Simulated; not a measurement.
A run of the program:

Contents of input.yaml:

```yaml
crystal:
  lattice:
    - [3.80620475, 0.0, 0.0]
    - [0.0, 3.80620475, 0.0]
    - [0.0, 0.0, 3.80620475]
  atoms:
    - { symbol: W, position: [0.0, 0.0, 0.0] }
    - { symbol: O, position: [0.5, 0.0, 0.0] }
    - { symbol: O, position: [0.0, 0.5, 0.0] }
    - { symbol: O, position: [0.0, 0.0, 0.5] }
hamiltonian:
  xc: pbe
  pseudopotentials: { kind: paw }
  dispersion: d4
kpoints:
  mp_grid: { grid: [7, 7, 7] }
scf:
  occupations: { method: fermi_dirac, width: 0.05 }
output:
  forces: true
  stress: true
  eigenvalues: true
relax:
  f_tol: 0.01
  max_steps: 40
  cell: { stress_tol: 0.05 }
```

Potentials or basis: built-in PAW.

The run is started by

```sh
$ dft run input.yaml --threads 2 --pin off --max-ram 5632MiB --backend cpu --events-out ev --progress --plain --runs-dir out
```

Hardware: 2 threads of Intel(R) Xeon(R) Processor @ 2.50GHz (Skylake/Cascade Lake) (shared host).

How long does it take, and how much memory?

It took 8.4 s on 2 threads of Intel(R) Xeon(R) Processor @ 2.50GHz (Skylake/Cascade Lake) (shared host), peak memory 0.35 GiB. Counts: scf iterations 22, plane waves 1045, k points 20, bands 20, ion steps 4.
